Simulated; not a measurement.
**ZnS: moving Zn off its site**

ZnS, P6_3mc, a = 3.823 Å, c = 12.520 Å (as given, not relaxed at this level: 1.3 GPa, forces to 0.04 eV/Å). The compound has several low-lying forms, and this is one of them. The program: PBE, PAW, 420 eV, Γ-centred 12×12×4 mesh on 8 atoms, Gaussian smearing 0.05 eV; no spin polarisation.

```yaml
crystal:
  lattice:
    - [3.82270, 0.00000, 0.00000]
    - [-1.91135, 3.31056, 0.00000]
    - [0.00000, 0.00000, 12.52000]
  atoms:
    - { symbol: Zn, position: [0.00000, 0.00000, 0.00000] }
    - { symbol: Zn, position: [0.00000, 0.00000, 0.50000] }
    - { symbol: Zn, position: [0.33333, 0.66667, 0.25000] }
    - { symbol: Zn, position: [0.66667, 0.33333, 0.75000] }
    - { symbol: S, position: [0.00000, 0.00000, 0.18750] }
    - { symbol: S, position: [0.00000, 0.00000, 0.68750] }
    - { symbol: S, position: [0.33333, 0.66667, 0.43750] }
    - { symbol: S, position: [0.66667, 0.33333, 0.93750] }
```

Atom 3 (Zn) moves by x along the unit vector (0.000, 0.000, 1.000), with its periodic images; all else is held. y is the free energy of the cell over the start, F the force along the path summed over the moved atoms.

```
  x (Å) y (meV) F (eV/Å)
-0.4500        ?         ?
-0.3375    333.8      1.63
-0.2250    167.1      1.31
-0.1125     47.3      0.79
 0.0000      0.0      0.01
 0.1125     58.4     -1.11
 0.2250    268.9     -2.73
 0.3375    699.4     -5.08
 0.3938   1027.8     -6.64
 0.4500   1452.9     -8.55
```

Q: Fit y = c2 x² + c3 x³ + c4 x⁴ to the energies of the other rows, give the force constant, and predict energy and force of the missing row.

A: Least squares on the rows shown. y = 3960.6 x² + 4754.7 x³ + 5240.6 x⁴. The force constant is 2 c2 = 7.92 eV/Å² (for all images moving together, not for a lone atom). The force −dy/dx at the missing row is 2.59 eV/Å (computed 1.78). With a term in x⁵ added, the coefficient of x² becomes 4126, 4 % more, which shows how far this figure hangs on the form. At x = -0.4500 the fit asked for gives 583.6 meV. The run gave 526.6 meV, so the fit is 57.0 meV too high, 3.9 % of the span of the series, against an rms of 3.4 meV on the fitted rows. The row lies outside the fitted range. With a term in x⁵ added, a fit to the same known rows predicts 512.4 meV, so most of the miss is curvature that the known rows already hold.

Cost: 10 runs of about 9.9 core-minutes in all, on Arm Neoverse V1 (shared hosts).